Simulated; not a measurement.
**Contact hyperfine fields in Sc₂Cu₂Ge₄O₁₃**

Cell: a Materials Project structure (computed, not necessarily an observed phase), atoms as given.

Space group P2_1/m (No. 11); a = 4.9814, b = 8.8722, c = 12.4396 Å, β = 96.06°.

```csv
site,Wyckoff,site symmetry,x,y,z
Sc,4f,1,0.9539,0.0618,0.6272
Cu,4f,1,0.9528,0.9977,0.8771
Ge9,2e,m,0.6020,0.7500,0.5148
Ge11,2e,m,0.3903,0.7500,0.9927
Ge13,2e,m,0.3248,0.7500,0.7511
Ge15,2e,m,0.4908,0.7500,0.2330
O17,4f,1,0.8026,0.4170,0.0044
O21,2e,m,0.2901,0.7500,0.4328
O23,4f,1,0.8756,0.4154,0.2524
O27,4f,1,0.2072,0.4170,0.4948
O31,2e,m,0.5534,0.7500,0.8727
O33,2e,m,0.2112,0.2500,0.6765
O35,2e,m,0.4523,0.2500,0.3470
O37,2e,m,0.3653,0.2500,0.8934
O39,4f,1,0.7138,0.0873,0.7584
```

One atom of each set is listed.

Level of theory: DFT, PBE, plane waves and PAW, scalar-relativistic, collinear spin, 420 eV cutoff, Γ-centred 5×3×2 k-points, Fermi–Dirac smearing 0.02 eV. Start moments as typed (μB): 1 on each Cu, none on the rest.

B_c = (2μ₀/3)μB(ρ↑ − ρ↓), with the spin density averaged over the Thomson radius around the nucleus, 7.77 T per e/Å³, positive along the up direction of the run. The valence column is what the valence and semicore waves of the PAW files give as listed; the rest comes from solving these waves and the inner shells again in each spin's potential.

Q: Give the site moments and the Fermi-contact fields.

A: The cell's net moment is 4.00 μB; the site moments, counted in spheres around the atoms, add up to 3.78 μB, and the difference lies between the spheres. One atom of each set is listed.

```json
{"site": "Sc", "m (μB)": "0.00", "B_c (T)": "-0.1", "valence column (T)": "-0.1", "rest (T)": "0.0"}
{"site": "Cu", "m (μB)": "0.63", "B_c (T)": "-12.9", "valence column (T)": "3.3", "rest (T)": "-16.3"}
{"site": "Ge9", "m (μB)": "0.00", "B_c (T)": "0.0", "valence column (T)": "0.0", "rest (T)": "0.0"}
{"site": "Ge11", "m (μB)": "0.00", "B_c (T)": "3.2", "valence column (T)": "3.1", "rest (T)": "0.1"}
{"site": "Ge13", "m (μB)": "0.00", "B_c (T)": "1.8", "valence column (T)": "1.8", "rest (T)": "0.0"}
{"site": "Ge15", "m (μB)": "0.00", "B_c (T)": "2.5", "valence column (T)": "2.4", "rest (T)": "0.0"}
{"site": "O17", "m (μB)": "0.15", "B_c (T)": "9.2", "valence column (T)": "10.8", "rest (T)": "-1.7"}
{"site": "O21", "m (μB)": "0.01", "B_c (T)": "0.0", "valence column (T)": "0.1", "rest (T)": "-0.1"}
{"site": "O23", "m (μB)": "0.06", "B_c (T)": "4.4", "valence column (T)": "5.1", "rest (T)": "-0.7"}
{"site": "O27", "m (μB)": "0.00", "B_c (T)": "0.0", "valence column (T)": "0.0", "rest (T)": "0.0"}
{"site": "O31", "m (μB)": "0.02", "B_c (T)": "0.0", "valence column (T)": "0.2", "rest (T)": "-0.2"}
{"site": "O33", "m (μB)": "0.01", "B_c (T)": "0.3", "valence column (T)": "0.3", "rest (T)": "-0.1"}
{"site": "O35", "m (μB)": "0.01", "B_c (T)": "0.3", "valence column (T)": "0.5", "rest (T)": "-0.2"}
{"site": "O37", "m (μB)": "0.01", "B_c (T)": "-0.1", "valence column (T)": "0.1", "rest (T)": "-0.2"}
{"site": "O39", "m (μB)": "0.07", "B_c (T)": "3.9", "valence column (T)": "4.7", "rest (T)": "-0.8"}
```

All moments on Cu are parallel here, as they were started; many such compounds order antiparallel, where fields on atoms that lie between magnetic neighbours largely cancel. The magnetic order is the one that the run reached from its start moments, not necessarily the measured one. Semilocal functionals underestimate core polarisation, so for a given moment the contact field on a magnetic ion comes out too small, by up to a factor of two. Orbital and dipolar fields are left out; they are small for half-filled shells and for d³ or d⁸ ions in regular octahedra, but can rival the contact field on other open-shell ions. Fields under about 2 T can be off by more than a tenth.

A run of the calculation behind this (42 atoms in its input) needed 2.2 min on 4 threads of Intel Xeon Platinum 8488C (Sapphire Rapids), with a peak memory of 4.2 GiB. Launch command: `dft run input.yaml --threads 4 --pin off --max-ram 10240MiB --backend cpu --events-out ev --progress --plain --runs-dir out`. The host was shared, so the time is rough. The program was a development build.
